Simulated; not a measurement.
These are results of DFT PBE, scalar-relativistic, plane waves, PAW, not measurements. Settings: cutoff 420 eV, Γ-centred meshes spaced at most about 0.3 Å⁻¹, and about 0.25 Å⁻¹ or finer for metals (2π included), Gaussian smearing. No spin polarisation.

Each guess is relaxed in cell and atoms at zero pressure, on a coarse mesh first where it starts far from rest and then on a converged one. The steps can't lower the symmetry of the start, but it can rise. Energies are static (0 K, no zero-point motion).

This guess for GeP3 isn't its lowest structure:

```cif
data_structure
_symmetry_space_group_name_H-M 'Pm-3m'
_symmetry_Int_Tables_number 221
_cell_length_a 4.5989
_cell_length_b 4.5989
_cell_length_c 4.5989
_cell_angle_alpha 90.000
_cell_angle_beta 90.000
_cell_angle_gamma 90.000
_cell_volume 97.27
loop_
_atom_site_label
_atom_site_type_symbol
_atom_site_symmetry_multiplicity
_atom_site_Wyckoff_symbol
_atom_site_fract_x
_atom_site_fract_y
_atom_site_fract_z
_atom_site_occupancy
Ge1 Ge 1 b 0.50000 0.50000 0.50000 1
P1 P 3 d 0.50000 0.00000 0.00000 1
```

Question: What does it relax into?

Answer: Pm-3m at 24.3 Å³/atom → Pm-3m (Cu3Au (L1_2) type) at 16.0 Å³/atom. Conventional cell: a = 4.000 Å. Ge is surrounded by 12 P at 2.83 Å; around P lie 4 Ge at 2.83 Å and 8 P at 2.83 Å.

```
Ge P
1.0
     3.99975    0.00000    0.00000
     0.00000    3.99975    0.00000
     0.00000    0.00000    3.99975
Ge P
1 3
Direct
  0.00000 0.00000 0.00000
  0.50000 0.00000 0.50000
  0.00000 0.50000 0.50000
  0.50000 0.50000 0.00000
```

Question: Compare it with the lowest GeP3 structure at this level.

Answer: It lies 0.71 eV/atom above the lowest of the 22 forms computed, a structure that the Crystallography Open Database (COD) lists. Space group R-3m (No. 166), trigonal, a = 7.094 Å, c = 10.137 Å. Ge is surrounded by 3 P at 2.49 Å and 3 P at 2.88 Å; around P lie 2 P at 2.23 Å, 1 Ge at 2.49 Å and 1 Ge at 2.88 Å. That form has 18.4 Å³/atom and no gap on its mesh, nor has the guess's end. Counting P atoms around Ge (those within 1.25 times the shortest such distance or 1.15 times the sum of covalent radii; a plus sign parts nearer from farther groups; the shortest distance is added where it is long for a bond), the guess's end has Ge 12 from 2.8 Å and the lowest form has Ge 3+3. The lowest form holds P–P units of three or more atoms (shortest 2.23 Å); in the guess's end the shortest P–P distance is 2.83 Å.

In Pm-3m an odd number of electrons in the primitive cell allows no gap without spin; a larger cell or a magnetic state could open one. Some candidate types were left out of the draw beforehand, so a known form may be missing.

The relaxation is a uniform contraction: every atom in this cubic arrangement sits on a site fixed by symmetry, so only the cell edge can respond. The result is denser than the lowest form yet 0.71 eV/atom higher in energy, so close packing does not make up for the loss of directional bonding. Phosphorus, with five valence electrons, favours a few two-centre bonds and a lone pair. The lowest form allows this, with P–P contacts of 2.23 Å, typical of single bonds, whereas the cubic form spreads the same electrons over many equal contacts of 2.83 Å, too long for normal P–P or Ge–P bonds. The split 3+3 environment of Ge in the lowest form resembles the distorted networks of the heavier group 15 elements. Germanium brings one valence electron fewer than phosphorus, which probably helps to keep even this more covalent form without a gap. The cubic end point is a stationary point within its symmetry, and nothing here shows that it would survive displacements that break it.
